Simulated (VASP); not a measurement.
SmO under changes of volume

One of the cells (16.245 Å³/atom); the others are scaled copies at fixed shape and fractional positions:

```
CELL_PARAMETERS angstrom
0.00000 2.53266 2.53266
2.53266 0.00000 2.53266
2.53266 2.53266 0.00000
ATOMIC_POSITIONS crystal
Sm 0.00000 0.00000 0.00000
O 0.50000 0.50000 0.50000
```

| Item | Value |
| --- | --- |
| Program | VASP 6.6.1 |
| Functional | PBE |
| Potentials or basis | VASP PAW PBE potentials, release 64 (Sm, O) |
| Cutoff | 520 eV |
| k mesh | 9 × 9 × 9 |
| Occupations | fermi-dirac, width 0.05 eV |
| Spin | collinear spin, ferromagnetic start |
| Starting moments | [5.0, 0.0] μB |

```tsv
volume (Å³/atom)	energy over the lowest point (meV/atom)	pressure (GPa)	moment (μB per cell)
14.971	?	?	?
15.290	8.17	4.8	5.82
15.608	1.02	2.3	5.84
16.245	0.00	-1.8	5.88
16.564	5.12	-3.5	5.91
16.883	13.46	-5.1	5.93
```

**Question.** What does the run at 14.971 Å³/atom give?

**Answer.** Energy over the lowest point 20.59 meV/atom; pressure 7.6 GPa; moment 5.81 μB per cell.

Worked out: A Birch-Murnaghan fit of order 3 (a polynomial in V^(-2/3)) to the other rows has its minimum at 15.96 Å³/atom with B0 = V·E''(V) = 101 GPa and B' = 5.2. It gives 20.56 meV/atom at 14.971 Å³/atom, against the run's 20.59, and -dE/dV = 7.6 GPa, against 7.6. A straight line through the other rows of the moment, of slope 0.0697 μB per Å³/atom, extrapolates to 5.80 μB, against the run's 5.81.

Energies are extrapolated to zero smearing.

Caveats: the magnetic or orbital state may not be the lowest; without U or exact exchange the f levels are misplaced, which can close gaps and shift moments and volumes.

Run times: 6 timed runs behind this (PBE equation of state; inputs of 2 atoms) needed 2.6 to 4 min of wall time each (median 2.9 min), on one MPI rank of AMD EPYC 7R43 (Zen 3). Launch command: `mpirun -np 1 vasp_std > vasp.out`. The hosts were shared with other jobs, which can slow a run.
